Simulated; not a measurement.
GdCoC₂ (Amm2); volume scaled by 0.88.

```yaml
crystal:
  lattice:
    - [3.49102, 0.00000, 0.00000]
    - [0.00000, 2.14837, 2.87672]
    - [0.00000, -2.14837, 2.87672]
  atoms:
    - { symbol: Gd, position: [0.00000, 0.00388, 0.00388] }
    - { symbol: Co, position: [0.50000, 0.38828, 0.38828] }
    - { symbol: C, position: [0.50000, 0.84969, 0.54313] }
    - { symbol: C, position: [0.50000, 0.54313, 0.84969] }
```

The reference geometry is a structure from the Materials Project; nothing is relaxed.

Functional, mesh and filling: PBEsol, 8×8×8 k mesh, Fermi–Dirac smearing of 0.05 eV. AE-PAW is all-electron PAW on datasets made for the crystal. Site moments are integrated in spheres about the atoms. Start moments (μB): Gd1 -7.

Iteration by iteration:

```
iteration  Harris–Foulkes energy less the last (meV)  density residual (eV)   M (μB)  ∫|m| (μB)
        1                                     50.874                7.4e-03  -6.9526     7.0511
        2                                     28.219                3.9e-02  -6.9513     7.0516
        3                                   -185.420                1.6e+00  -6.9853     7.0818
        4                                      1.221                2.2e-03  -6.9584     7.0573
        5                                     -0.175                2.0e-03  -6.9586     7.0571
        6                                     -0.040                5.6e-04  -6.9578     7.0561
        7                                      0.015                2.9e-06  -6.9570     7.0548
        8                                      0.000                6.9e-07  -6.9571     7.0548
        9                                      0.000                1.6e-06  -6.9572     7.0549
       10                                      0.000                3.5e-07  -6.9573     7.0549
       11                                      0.000                5.7e-08  -6.9573     7.0549
```

Site moments (μB): Gd1 -6.81, Co2 0.00, C3 0.01, C4 0.01. Cell moment -6.96 μB.

Without U a semilocal functional puts the f levels too near the Fermi level, which can change moments and the order of magnetic states; site and cell moments are spin moments. Spin–orbit coupling is left out although heavy atoms are present. With open f shells a run can end in a state that isn't the lowest. None of this fixes the real material's magnetic order: only patterns that fit the cell were computed, at zero temperature, with a functional that can overstate moments.

The run behind this (4 atoms in its input) took 3.5 min of wall time on 2 threads of Intel Xeon Platinum 8488C (Sapphire Rapids), with a peak memory of 2.9 GiB. Launch command: `dft run input.yaml --threads 2 --pin off --max-ram 6144MiB --backend cpu --events-out ev --progress --plain --runs-dir out`. The host was shared, and the program was a development build.
